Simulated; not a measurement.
# GaNi (P1): convergence with n extra bands

Aim: find how far n extra bands must go before the results for GaNi settle, at PBE. This setting moves, with any that are tied to it; all else stays.

All numbers are computed with an electronic-structure code; they aren't measurements. Logs are shortened: lines on timing, memory, paths and dates and some standing lists are left out, and cuts for length are marked.

### 1 The cell of the first run

The typed cell holds 2 atoms: a = 2.886 Å, b = 2.886 Å, c = 2.886 Å, α = 90.00°, β = 90.00°, γ = 90.00°.

The cell isn't the ideal one: atoms moved at random, drawn with an rms of 0.05 Å.

### 2 With n extra bands 1

input.yaml reads:

```yaml
crystal:
  lattice:
    - [2.886, 0.0, 0.0]
    - [0.0, 2.886, 0.0]
    - [0.0, 0.0, 2.886]
  atoms:
    - { symbol: Ga, position: [-0.007821, 0.002883, 0.000472] }
    - { symbol: Ni, position: [0.515171, 0.502226, 0.507505], spin: 1.0 }
hamiltonian:
  xc: pbe
  pseudopotentials: { kind: paw }
magnetization:
  spin_polarized: true
kpoints:
  mp_grid: { grid: [7, 7, 7] }
scf:
  occupations: { method: gaussian, width: 0.1 }
  n_extra_bands: 1
output:
  forces: true
  stress: true
  eigenvalues: true
```

Potentials or basis: built-in PAW.

Command:

```sh
> dft run input.yaml --threads 2 --pin off --max-ram 5632MiB --backend cpu --events-out ev --progress --plain --runs-dir out
```

The program printed:

```text
Warning: the band count 17 (scf.n_extra_bands) hosts the net moment |M| = 1.0000 μB (N_el = 31) but caps the reachable moment at 2·n_bands − N_el = 3.0000 μB, below the 20 bands that the automatic rule leaves for it — a moment growing past the seed, or the majority channel's smearing tail, pins there with fewer empty majority states than that count leaves; raise or omit scf.n_extra_bands unless the cap is intended
Warning: RAYON_NUM_THREADS=2 ignored (pool sized by the plan → 2); use --threads N
scf.n_extra_bands = 1 over 16 filled bands (N_el = 31.0): the run solves 17 bands
Engine: dft, x86_64-unknown-linux-gnu
Pseudopotentials: kind: paw
Pseudopotential: Ga, paw, valence charge 13, recommended cutoff 420 eV (normal), Ga.paw
Pseudopotential: Ni, paw, valence charge 18, recommended cutoff 420 eV (normal), Ni.paw
Functional definition: PBE
  parameter kappa = 0.804
  parameter beta = 0.06672455060314922
  exchange = pbe_x(kappa = kappa, mu = beta*pi^2/3)
  correlation = pbe_c(beta = beta)
Crystal: 2 atoms, lattice volume = 24.037 Å³
Basis set: ecut = 420 eV, 461 PW (Γ), exchange–correlation on 40×40×40 points (8 copies of the dense FFT grid, shifted against one another)
Bands: 17, of which v1, the nominal top of the filled ones, is band 16 counted from 1 (15 counted from 0)
Symmetry: 1 space group operations
Space group: P1 (ITA 1), of the structure as read, at distance tolerance 2.9e-5 Å
Magnetic group: BNS 1.1 (UNI 1), of the structure as read, at distance tolerance 2.9e-5 Å
k-points: 172 of 343 (time reversal used)
Non-local potential: Ga, projectors of the file, l = 0: 2, l = 1: 2, l = 2: 3, l = 3: 1
Non-local potential: Ni, projectors of the file, l = 0: 3, l = 1: 2, l = 2: 3, l = 3: 1
PAW form: soft (Blöchl's): semilocal exchange-correlation on the pseudo side does not see the compensation charge
PAW one-centre angular grid: Ga, 590 points (default); XC on 64 Gauss nodes
PAW one-centre angular grid: Ni, 590 points (default); XC on 64 Gauss nodes
Initial density: superposition of atomic densities (chi_scale 0.1, normalization cell)
Starting moments: Σ|m| = 1 μB on 1 of 2 sites
Initial wavefunctions: pseudopotential atomic-orbital guess
Functional: x = pbe(κ = 0.804, μ = 0.2195149727645171), c = pbe(β = 0.06672455060314922)
iter 1 solved again at ethr=2.30e-3 eV; its pass at ethr=3.10e-3 eV (dr2=7.12e-1 eV) is discarded
SCF iter   1: F=—  HF=-9620.985807 eV  |F-HF|=—  |Δ(HF+E_count)|=         —  Δρ=9.95e-2 (↑6.47e-2 ↓9.95e-2)  dr2=7.11e-1  dr2_m=1.41e0  M=0.099 μB ∫|m|=0.190 μB  β_m=0.30  ethr=2.30e-3  ⟨swp⟩=1.0  Hψ=31928  notcnv=0
Mixer restart at iter 1: flushing history
preconditioner: auto → none  [metal: Δε(μ)=0.001 eV  Ē_g=10.392 eV  σ=0.100 eV  W_gap=0.01  n_scr=6 (ndim 8)  ℏωp=36.3 eV  f_vac=0.000  D(μ)=1.27/eV (n_scr^D=18)  sad-step TF]
SCF iter   2: F=—  HF=-9622.010493 eV  |F-HF|=—  |Δ(HF+E_count)|=    1.02e0  Δρ=7.72e-2 (↑4.71e-2 ↓7.72e-2)  dr2=5.32e-1  dr2_m=7.95e-1  M=0.073 μB ∫|m|=0.147 μB  β_m=0.65  ethr=2.29e-3  ⟨swp⟩=2.8  Hψ=9282  notcnv=0
SCF iter   3: F=—  HF=-9623.539050 eV  |F-HF|=—  |Δ(HF+E_count)|=    1.53e0  Δρ=3.30e-2 (↑3.30e-2 ↓2.75e-2)  dr2=5.13e-1  dr2_m=1.73e-3  M=0.002 μB ∫|m|=0.019 μB  β_m=0.53  ethr=1.72e-3  ⟨swp⟩=4.0  Hψ=14522  notcnv=0
SCF iter   4: F=—  HF=-9623.479512 eV  |F-HF|=—  |Δ(HF+E_count)|=   5.95e-2  Δρ=2.29e-2 (↑1.73e-2 ↓2.29e-2)  dr2=2.86e-1  dr2_m=1.72e-3  M=0.001 μB ∫|m|=0.016 μB  β_m=0.41  ethr=1.65e-3  ⟨swp⟩=3.1  Hψ=13440  notcnv=0
SCF iter   5: F=—  HF=-9623.431911 eV  |F-HF|=—  |Δ(HF+E_count)|=   4.76e-2  Δρ=4.03e-3 (↑2.69e-3 ↓4.03e-3)  dr2=8.03e-3  dr2_m=1.63e-4  M=-0.001 μB ∫|m|=0.009 μB  β_m=0.46  ethr=9.23e-4  ⟨swp⟩=2.2  Hψ=8712  notcnv=0
SCF iter   6: F=—  HF=-9623.430845 eV  |F-HF|=—  |Δ(HF+E_count)|=   1.07e-3  Δρ=1.88e-3 (↑1.88e-3 ↓9.86e-4)  dr2=9.72e-4  dr2_m=6.29e-5  M=-0.000 μB ∫|m|=0.006 μB  β_m=0.73  ethr=2.59e-5  ⟨swp⟩=2.6  Hψ=10272  notcnv=0
SCF iter   7: F=—  HF=-9623.432890 eV  |F-HF|=—  |Δ(HF+E_count)|=   2.05e-3  Δρ=9.11e-4 (↑9.11e-4 ↓5.39e-4)  dr2=2.85e-4  dr2_m=1.07e-5  M=-0.000 μB ∫|m|=0.002 μB  β_m=0.75  ethr=3.14e-6  ⟨swp⟩=2.2  Hψ=7931  notcnv=0
SCF iter   8: F=—  HF=-9623.433383 eV  |F-HF|=—  |Δ(HF+E_count)|=   4.92e-4  Δρ=2.87e-4 (↑2.87e-4 ↓2.02e-4)  dr2=3.38e-5  dr2_m=5.77e-7  M=-0.000 μB ∫|m|=0.001 μB  β_m=0.82  ethr=9.20e-7  ⟨swp⟩=2.0  Hψ=8111  notcnv=0
SCF iter   9: F=—  HF=-9623.433414 eV  |F-HF|=—  |Δ(HF+E_count)|=   3.18e-5  Δρ=3.61e-5 (↑3.61e-5 ↓3.22e-5)  dr2=6.99e-7  dr2_m=5.59e-9  M=-0.000 μB ∫|m|=0.000 μB  β_m=0.85  ethr=1.09e-7  ⟨swp⟩=2.0  Hψ=8203  notcnv=0
SCF iter  10: F=—  HF=-9623.433415 eV  |F-HF|=—  |Δ(HF+E_count)|=   4.68e-7  Δρ=1.38e-6 (↑1.38e-6 ↓1.18e-6)  dr2=1.04e-9  dr2_m=2.01e-10  M=-0.000 μB ∫|m|=0.000 μB  β_m=0.84  ethr=2.26e-9  ⟨swp⟩=2.1  Hψ=9983  notcnv=0
SCF iter  11: F=-9623.433415 eV  HF=-9623.433415 eV  |F-HF|=5.57e-10  |Δ(HF+E_count)|=  1.31e-10  Δρ=1.23e-6 (↑7.38e-7 ↓1.23e-6)  dr2=6.27e-10  dr2_m=2.51e-11  M=-0.000 μB ∫|m|=0.000 μB  ethr=3.35e-12  ⟨swp⟩=2.1  Hψ=21501  notcnv=0
SCF 1 converged in 11 iterations: F = -9623.433415 eV  dr2 = 6.27e-10
WARN: the starting moments were not kept: the SCF closed with an absolute magnetisation of 3.3e-6 μB, where they sum to 1 μB in size (1 site). That is at most 0.1 of that sum. Measured as dr2_m measures the in/out step, that magnetisation stands 1.8e-11 eV from none, at or under the dr2_threshold of 1.0e-7 eV: it is no larger than a step whose dr2_m would equal this threshold. The system may hold no moment; this SCF shows only that its start led to no more than that. To try another start: raise the starting moments (crystal.atoms[].spin, magnetization.per_species, magnetization.initial_magnetization, or on a non-collinear deck that types none of these the spinor_matrix: blocks that start its atoms; where the total moment is fixed, keep their sum and leave initial_magnetization as it is; typed ones take the place of any that the run laid by itself, positive ones on a crystal's lanthanoids without a Hubbard term where scf.initial_density.shell_occupations: [] is typed) or, if the notice of its spin-set hold's release reads "site moments contracting" or "site moments show no strong build", lengthen the hold (scf.mixing.spin_hold: { on: { confirm: 4 } }). Each may lead to a state that holds a moment. A second SCF, from the converged charge density, with the starting moments and any scf.initial_density.shell_occupations laid on it anew, would have followed, and was not run: the deck does not ask for one (magnetization.retry_lost_moments is false, the default). To let it run, set magnetization.retry_lost_moments: true and run the deck again, where that key's refused combinations let it; where memory then withholds it, that run's warning says so.
SCF converged after 11 iterations
Magnetization: -0.0000 μB (15.5000 up, 15.5000 down)
Absolute magnetization: 0.0000 μB (∫|ρ↑−ρ↓|, with the PAW one-centre terms)
Spin contamination: 0.0000 ħ² per cell (⟨S²⟩ above its minimum at these occupations)
Per-site moments (μB) at R_I (Å): [(-2.3066379670761038e-7, 1.0100789459515112), (-2.2647998772577654e-6, 1.0100789459515112)]
Free energy (F): -9623.433415 eV
Harris-Foulkes:  -9623.433415 eV  (|F-HF|=5.57e-10)
Internal energy: -9623.428548 eV  (E = F + TS)
E sigma→0 (E₀):  -9623.430981 eV
Entropy (-TS):   -0.004867 eV (-2.433 meV/atom)
Fermi energy:    16.915134 eV
--- Per-component energies (eV) ---
  E_band       = -262.548716
  E_kinetic    = 403.489515
  E_local      = -5162.174019  (includes V_loc(G=0)·N_el)
  E_nonlocal   = 1066.086540
  E_hartree    = 2273.447692
  E_xc         = -155.018555
  E_vxc        = -169.019844  (∫ρ·V_xc dr)
  E_paw        = -3624.768915  (= ΣΔE_a)
  E_vpaw       = -947.827731  (= ΣTr[D̂ρ^β])
  E_aug_tail   = 0.000401  (compensation charges beyond the density's cutoff)
  E_ewald      = -4424.491207
  E_smearing   = -0.004867  (= −TS)
  E_closure    = 0.000000  (closes the sum)
  Σ components = -9623.433415   (vs F -9623.433415, Δ=0.00e0)
--- Forces (eV/Å), atoms counted from 1 ---
  atom   1  Ga     0.35365188    -0.01033040     0.11035357
  atom   2  Ni    -0.35366350     0.01033084    -0.11035550
  max |Σ_I F_I| component: 1.16e-5 eV/Å
--- Stress (GPa, compression-positive) ---
        5.636275      -0.021218       0.226731
       -0.021218       5.950647      -0.006602
        0.226731      -0.006602       5.920719
  P = ⅓ Tr σ = 5.8359 GPa (58.359 kbar)
--- Band table (eV; the first three rows and the last of 344) ---
  k-point 0 ↑: bands = ["-86.4824", "-46.8971", "-46.8970", "-46.8948", "1.4347", "1.4348", "1.7723", "1.7735", "1.7739", "4.4927", "13.8133", "13.8167", "15.3243", "15.3262", "15.3268", "21.6504", "21.6529"]
  k-point 1 ↑: bands = ["-86.4821", "-46.9012", "-46.8968", "-46.8946", "1.4443", "1.4841", "1.7541", "1.7547", "1.7774", "4.8748", "13.7311", "13.8500", "15.1321", "15.1366", "15.3278", "19.2882", "22.2679"]
  k-point 2 ↑: bands = ["-86.4816", "-46.9109", "-46.8960", "-46.8939", "1.4659", "1.5888", "1.7124", "1.7127", "1.7863", "6.0185", "12.8304", "13.9326", "14.7630", "14.7724", "15.3305", "16.7644", "23.9046"]
  k-point 171 ↓: bands = ["-86.4806", "-46.9158", "-46.8993", "-46.8991", "1.5560", "1.6238", "1.6487", "1.7218", "1.7455", "8.4560", "11.1573", "14.0917", "14.3092", "14.8249", "15.1404", "16.2296", "23.2119"]
```

Run time: 22 s. Hardware: 2 threads of Intel Xeon at 2.50GHz (Skylake/Cascade Lake), shared host; peak memory 0.46 GiB.

What came out:

- Free energy: -9623.4334 eV
- Pressure: 5.8 GPa
- Largest force: 0.371 eV/Å
- Band gap on the k mesh: none (metal or under the smearing width)
- Net moment: 0.00 μB per cell
- Absolute moment: 0.00 μB per cell

### 3 With n extra bands 2

Changes to input.yaml since step 2:

```diff
@@ -17,3 +17,3 @@
   occupations: { method: gaussian, width: 0.1 }
-  n_extra_bands: 1
+  n_extra_bands: 2
 output:
```

Potentials or basis: built-in PAW.

Command:

```sh
> dft run input.yaml --threads 2 --pin off --max-ram 5632MiB --backend cpu --events-out ev --progress --plain --runs-dir out
```

Wall time 24 s (2 threads of Intel Xeon at 2.50GHz (Skylake/Cascade Lake), shared host); peak memory 0.46 GiB.

Results:

```yaml
Free_energy: -9623.4334 eV
Pressure: 5.8 GPa
Largest_force: 0.371 eV/Å
Band_gap_on_the_k_mesh: none (metal or under the smearing width)
Net_moment: 0.00 μB per cell
Absolute_moment: 0.00 μB per cell
```

### 4 With n extra bands 4

Changes to input.yaml since step 3:

```diff
@@ -17,3 +17,3 @@
   occupations: { method: gaussian, width: 0.1 }
-  n_extra_bands: 2
+  n_extra_bands: 4
 output:
```

Command:

```sh
> dft run input.yaml --threads 2 --pin off --max-ram 5632MiB --backend cpu --events-out ev --progress --plain --runs-dir out
```

Run time: 25 s. Hardware: 2 threads of Intel Xeon at 2.50GHz (Skylake/Cascade Lake), shared host; peak memory 0.48 GiB.

What came out:

* Free energy: -9623.4334 eV
* Pressure: 5.8 GPa
* Largest force: 0.371 eV/Å
* Band gap on the k mesh: none (metal or under the smearing width)
* Net moment: 0.00 μB per cell
* Absolute moment: 0.00 μB per cell

### 5 With n extra bands 8

Changes to input.yaml since step 4:

```diff
@@ -17,3 +17,3 @@
   occupations: { method: gaussian, width: 0.1 }
-  n_extra_bands: 4
+  n_extra_bands: 8
 output:
```

Command:

```sh
> dft run input.yaml --threads 2 --pin off --max-ram 5632MiB --backend cpu --events-out ev --progress --plain --runs-dir out
```

Wall time 29 s (2 threads of Intel Xeon at 2.50GHz (Skylake/Cascade Lake), shared host); peak memory 0.51 GiB.

It converged, with:

```
Free energy            : -9623.4334 eV
Pressure               : 5.8 GPa
Largest force          : 0.371 eV/Å
Band gap on the k mesh : none (metal or under the smearing width)
Net moment             : 0.00 μB per cell
Absolute moment        : 0.00 μB per cell
```

### 6 With n extra bands 16

Changes to input.yaml since step 5:

```diff
@@ -17,3 +17,3 @@
   occupations: { method: gaussian, width: 0.1 }
-  n_extra_bands: 8
+  n_extra_bands: 16
 output:
```

Potentials or basis: built-in PAW.

Command:

```sh
> dft run input.yaml --threads 2 --pin off --max-ram 5632MiB --backend cpu --events-out ev --progress --plain --runs-dir out
```

Run time: 36 s. Hardware: 2 threads of Intel Xeon at 2.50GHz (Skylake/Cascade Lake), shared host; peak memory 0.57 GiB.

The run converged. Its results:

- Free energy: -9623.4334 eV
- Pressure: 5.8 GPa
- Largest force: 0.371 eV/Å
- Band gap on the k mesh: none (metal or under the smearing width)
- Net moment: 0.00 μB per cell
- Absolute moment: 0.00 μB per cell

### 7 With n extra bands 32

Changes to input.yaml since step 6:

```diff
@@ -17,3 +17,3 @@
   occupations: { method: gaussian, width: 0.1 }
-  n_extra_bands: 16
+  n_extra_bands: 32
 output:
```

Command:

```sh
> dft run input.yaml --threads 2 --pin off --max-ram 5632MiB --backend cpu --events-out ev --progress --plain --runs-dir out
```

Wall time 54 s (2 threads of Intel Xeon at 2.50GHz (Skylake/Cascade Lake), shared host); peak memory 0.69 GiB.

It converged, with:

| Quantity | Value |
| --- | --- |
| Free energy | -9623.4334 eV |
| Pressure | 5.8 GPa |
| Largest force | 0.371 eV/Å |
| Band gap on the k mesh | none (metal or under the smearing width) |
| Net moment | 0.00 μB per cell |
| Absolute moment | 0.00 μB per cell |

### 8 Summary

```
n extra bands  energy less the tightest run, at zero smearing (meV/atom)  SCF cycles  CPU time (s)  peak memory (GiB)
            1                                                       0.00          11            39               0.46
            2                                                       0.00          12            43               0.46
            4                                                       0.00          11            44               0.48
            8                                                       0.00          11            53               0.51
           16                                                       0.00          11            65               0.57
           32                                                       0.00          12           100               0.69
```

Against the tightest run, the energy stays within 1 meV/atom from 1 on. The tightest run that finished is the yardstick and may itself not be fully converged.

Caveats: the starting moments weren't kept.
